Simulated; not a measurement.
**EuGe2 (P-3m1): zero-pressure volume and bulk modulus with r²SCAN + rVV10**

One table from this session's results is given with a row withheld; the runs are named, their logs left out.

Computed with an electronic-structure code (DFT r²SCAN + rVV10 with U = 4 eV on Eu 4f, scalar-relativistic, plane waves, PAW, unless a step's input says otherwise).

3 further runs of the same task are left out: 1 that didn't finish, 2 set aside as unsound or not needed.

### The structure to begin with

The structure is trigonal, space group P-3m1 (No. 164). The conventional cell has a = 4.125 Å, b = 4.125 Å, c = 4.790 Å, α = 90.00°, β = 90.00°, γ = 120.00°. Around Eu (site symmetry -3m) lie 6 Ge at 3.07 Å. Ge (site symmetry 3m) has 3 Ge at 2.56 Å as nearest neighbours.

Structure file:

```cif
data_structure
_symmetry_space_group_name_H-M 'P-3m1'
_symmetry_Int_Tables_number 164
_cell_length_a 4.1249
_cell_length_b 4.1249
_cell_length_c 4.7899
_cell_angle_alpha 90.000
_cell_angle_beta 90.000
_cell_angle_gamma 120.000
_cell_volume 70.58
loop_
_atom_site_label
_atom_site_type_symbol
_atom_site_symmetry_multiplicity
_atom_site_Wyckoff_symbol
_atom_site_fract_x
_atom_site_fract_y
_atom_site_fract_z
_atom_site_occupancy
Eu1 Eu 1 a 0.00000 0.00000 0.00000 1
Ge1 Ge 2 d 0.66667 0.33333 0.59693 1
```

An earlier run on this cell at PBE+U (U_eff = 6 eV on Eu 4f) gave 3.09 GPa at 23.526 Å³/atom (6×6×6 mesh), metallic, moments in the atoms' spheres Eu 6.88 μB. The cell is compressed at this level.

Set-up of the first run:

Input file input.yaml:

```yaml
crystal:
  lattice:
    - [4.1248579836, -1.0e-10, 0.0]
    - [-2.0624289917, 3.5722318009, 0.0]
    - [0.0, 0.0, 4.7899114315]
  atoms:
    - { symbol: Eu, position: [0.0, 0.0, 0.0], spin: 7.57 }
    - { symbol: Ge, position: [0.6666666667, 0.3333333333, 0.5969315421] }
    - { symbol: Ge, position: [0.3333333333, 0.6666666667, 0.4030684579] }
basis:
  ecutwfc: 500
  ecutrho_ratio: 4
kpoints:
  mp_grid: { grid: [6, 6, 6] }
hamiltonian:
  xc: r2scan
  dispersion: rvv10
  hubbard: { sites: [{ species: Eu, l: f, u_eff: 4.0 }] }
scf:
  occupations: { method: gaussian, width: 0.05 }
  lower_state_search: "off"
output:
  forces: true
  stress: true
  eigenvalues: true
  populations: true
magnetization:
  spin_polarized: true
relax:
  f_tol: 0.02
  max_steps: 40
  cell: { stress_tol: 0.2, fix: [volume] }
checkpoint:
  read: start.run
  write: ck
  compress: false
  write_wavefunctions: false
  write_every: 100000
```

start.run holds the state of a PBE+U run on this cell.

On the command line:

```console
$ dft run input.yaml --threads 4 --pin off --max-ram 6144MiB --backend cpu --events-out ev --progress --plain --runs-dir out
```

Among the steps run: At the given cell; Stepping to 23.685 Å³/atom; Stepping to 23.963 Å³/atom; Volume × 0.98 of the new zero; Volume × 1.02 of the new zero; Volume × 0.96 of the new zero; Volume × 1.04 of the new zero.

One table of the session follows, with a row left open; its other results are not shown here.

It belongs to the step «Energy and pressure against volume». 

```
volume (Å³/atom)  energy (meV/atom)  pressure (GPa)
          23.004               6.80            2.33
          23.484               1.60            1.12
          23.963               0.00           -0.02
          24.442                  ?               ?
          24.921               6.23           -1.99
```

Q: Estimate the row for volume (Å³/atom) = 24.442 from the others.

Worked estimate for «energy (meV/atom)». A straight line through the neighbours (23.963, 0.00) and (24.921, 6.23) gives 0.00 + (6.23 − 0.00) × (24.442 − 23.963) / (24.921 − 23.963) = 3.12; a parabola fitted to 3 rows on both sides gives 1.54.

**Answer.** energy (meV/atom): 1.64; pressure (GPa): -1.05. In «energy (meV/atom)» the line misses by +1.48 and the parabola by -0.10.

To keep in mind: Warnings in the runs' records: filled band counts differ across k points.

Timing: 8 of the runs behind this (inputs of 3 atoms) took 32 to 44 s of wall time each (median 40 s), on 4 threads of Arm Neoverse V1. Among them: PBE+U fixed-volume relaxation, 44 s. The hosts were shared, so the times are rough. The program was a development build.
